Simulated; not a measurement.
**Sensitivity of the gradients in WO3 with vanadium replacing W to the input**

Cell: a supercell of WO3 (space group P6/mmm) built from a computed structure from the Materials Project (it need not be an observed phase), with all atoms left at the host's positions.

Space group Immm (No. 71); a = 7.4029, b = 7.6128, c = 12.8223 Å.

```
site  Wyckoff  site symmetry       x       y       z
   V       2b            mmm  0.5000  0.0000  0.0000
  W2       2c            mmm  0.5000  0.5000  0.0000
  W3       8m            .m.  0.7500  0.5000  0.2500
  O7       8m            .m.  0.8213  0.5000  0.3929
  O8       8m            .m.  0.3213  0.5000  0.8929
 O13       4j            mm2  0.0000  0.5000  0.7858
 O14       4i            mm2  0.5000  0.5000  0.2858
 O15       8k             -1  0.2500  0.2500  0.7500
 O19       4h            m2m  0.5000  0.2500  0.0000
```

One atom of each set is listed; the run and its k-mesh use a cell of 24 atoms with edges of 8.32, 8.32, 7.40 Å.

Reference run. Computed with an electronic-structure code: DFT, PBE, plane waves and PAW, scalar-relativistic, 420 eV cutoff, Γ-centred 4×4×4 k-points, Fermi–Dirac smearing 0.01 eV, cell charge -1.

Q: The input is changed as follows: `accuracy`: not typed → high; `hamiltonian.xc`: pbe → r2scan. What happens to V_zz (10²¹ V/m²) and η?

A: 

| site | V_zz reference | η reference | V_zz changed | η changed |
| --- | --- | --- | --- | --- |
| V | 1.62 | 0.95 | -1.51 | 1.00 |
| W2 | 10.30 | 0.36 | 10.17 | 0.37 |
| W3 | -10.24 | 0.86 | -10.26 | 0.83 |
| O7 | 3.09 | 0.41 | 3.47 | 0.39 |
| O8 | 3.02 | 0.63 | 3.30 | 0.58 |
| O13 | 2.87 | 0.15 | 3.18 | 0.14 |
| O14 | 2.84 | 0.09 | 3.14 | 0.10 |
| O15 | 3.31 | 0.44 | 3.61 | 0.40 |
| O19 | 3.44 | 0.17 | 3.83 | 0.15 |

The largest change of V_zz along a kept axis is on O19, from 3.44 to 3.83. In per cent, |V_zz| changes by -1 to 0 on W, +9 to +12 on O (all sites that start above 0.5, bar those whose gradient vanishes or changes sign or whose main axis turns by over 40°). On V the largest principal value lies along another axis in the second run, so the two V_zz can't be compared directly. The cutoff that the program takes moves with it, from 420 to 500 eV. Its pressure is -5 GPa, against 0 GPa in the reference run. SCF iterations: 12 and 16.

On the reference run: The defect repeats with the cell of 24 atoms, so it feels its images: sites between two images don't show the values beside a lone defect, and zeros or small values of η there can come from the images' arrangement. O and W carry a gradient in the pure host already, so the values there aren't the defect's effect alone. A uniform background compensates the cell's charge. Without spin–orbit coupling the gradients at and beside W can be off by some per cent, at some sites by more. The neighbours have not yet relaxed around the defect (largest force 1.3 eV/Å), so a real crystal will differ.

Of two timed runs behind this (inputs of 24 atoms), the shorter took 96 s of wall time and the longer 4.5 min, on one thread of Arm Neoverse V2. Launch command: `dft run input.yaml --threads 1 --pin off --max-ram 3072MiB --backend cpu --events-out ev --progress --plain --runs-dir out`. The machines were shared with other jobs. The program was a development build.
